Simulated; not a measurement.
## BaF2: field gradients at two levels of theory

Cell: a Materials Project structure (computed, not necessarily an observed phase).

Space group Pnma (No. 62); a = 6.7135, b = 4.0526, c = 7.9785 Å.

| site | Wyckoff | site symmetry | x | y | z |
| --- | --- | --- | --- | --- | --- |
| Ba | 4c | .m. | 0.2492 | 0.7500 | 0.1168 |
| F5 | 4c | .m. | 0.0304 | 0.2500 | 0.3296 |
| F6 | 4c | .m. | 0.6423 | 0.2500 | 0.5693 |

One atom of each set is listed.

First run. The numbers come from a DFT calculation (PBE, plane waves and PAW, scalar-relativistic, 420 eV cutoff, Γ-centred 3×5×3 k-points, Fermi–Dirac smearing 0.02 eV).

```json
{"site": "Ba", "V_zz (10²¹ V/m²)": "-7.31", "η": "0.77"}
{"site": "F5", "V_zz (10²¹ V/m²)": "-1.08", "η": "0.13"}
{"site": "F6", "V_zz (10²¹ V/m²)": "1.09", "η": "0.34"}
```

Second run. The same atoms and settings, except that the functional is r2SCAN and the cutoff is 500 eV.

**Question.** What does the second run give?

**Answer.** 

| site | V_zz | η | change of V_zz |
| --- | --- | --- | --- |
| Ba | -7.65 | 0.78 | -0.34 |
| F5 | -1.05 | 0.03 | +0.03 |
| F6 | 1.00 | 0.43 | -0.09 |

The largest change of V_zz is on Ba, from -7.31 to -7.65. In per cent, |V_zz| changes by +5 on Ba, -9 to -3 on F (all sites that start above 0.5).

Without spin–orbit coupling (the program notes it for Ba) the gradients can shift by some per cent, and by up to a factor of two, as the program warns.

Of two timed runs behind this (inputs of 12 atoms), the shorter needed 17 s of wall time and the longer 31 s, on one thread of Arm Neoverse V2. Launch command: `dft run input.yaml --threads 1 --pin off --max-ram 2560MiB --backend cpu --events-out ev --progress --plain --runs-dir out`. The hosts were shared with other jobs. The program was a development build.
